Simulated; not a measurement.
**GaAsO4, one structure, two calculations**

Cell: a measured structure from the Crystallography Open Database (COD), ions relaxed with PBE at fixed cell.

```cif
data_GaAsO4
_symmetry_space_group_name_H-M 'P3_121'
_symmetry_Int_Tables_number 152
_cell_length_a 5.0170
_cell_length_b 5.0170
_cell_length_c 11.4010
_cell_angle_alpha 90.000
_cell_angle_beta 90.000
_cell_angle_gamma 120.000
loop_
_atom_site_label
_atom_site_type_symbol
_atom_site_symmetry_multiplicity
_atom_site_Wyckoff_symbol
_atom_site_fract_x
_atom_site_fract_y
_atom_site_fract_z
Ga Ga 3 a 0.4481 0.0000 0.3333
As As 3 b 0.4468 0.0000 0.8333
O7 O 6 c 0.3933 0.3212 0.3808
O13 O 6 c 0.3925 0.2986 0.8698
```

One atom of each set is listed.

First run. The numbers come from a DFT calculation (PBE, plane waves and PAW, scalar-relativistic, 420 eV cutoff, Γ-centred 5×5×2 k-points, Fermi–Dirac smearing 0.02 eV).

```json
{"site": "Ga", "V_zz (10²¹ V/m²)": "-1.81", "η": "0.69"}
{"site": "As", "V_zz (10²¹ V/m²)": "-0.70", "η": "0.42"}
{"site": "O7", "V_zz (10²¹ V/m²)": "13.89", "η": "0.57"}
{"site": "O13", "V_zz (10²¹ V/m²)": "13.99", "η": "0.50"}
```

Second run. The same atoms and settings, except that the functional is r2SCAN and the cutoff is 500 eV.

Problem. Given the first result, estimate the second.

Solution. 

```csv
site,V_zz,η,change of V_zz
Ga,-1.84,0.65,-0.03
As,-0.84,0.31,-0.14
O7,14.07,0.55,+0.18
O13,14.14,0.48,+0.15
```

The largest change of V_zz is on O7, from 13.89 to 14.07. In per cent, |V_zz| changes by +2 on Ga, +20 on As, +1 on O (all sites that start above 0.5).

For the second run: The largest force is 0.6 eV/Å, so the atoms aren't at the calculated equilibrium and relaxing them would move these values.

Time and hardware: of two timed runs behind this (inputs of 18 atoms), the shorter took 47 s of wall time and the longer 73 s, on one thread of Intel Xeon Platinum 8375C (Ice Lake). Launch command: `dft run input.yaml --threads 1 --pin off --max-ram 2560MiB --backend cpu --events-out ev --progress --plain --runs-dir out`. The hosts were shared, so the times are rough. The program was a development build.
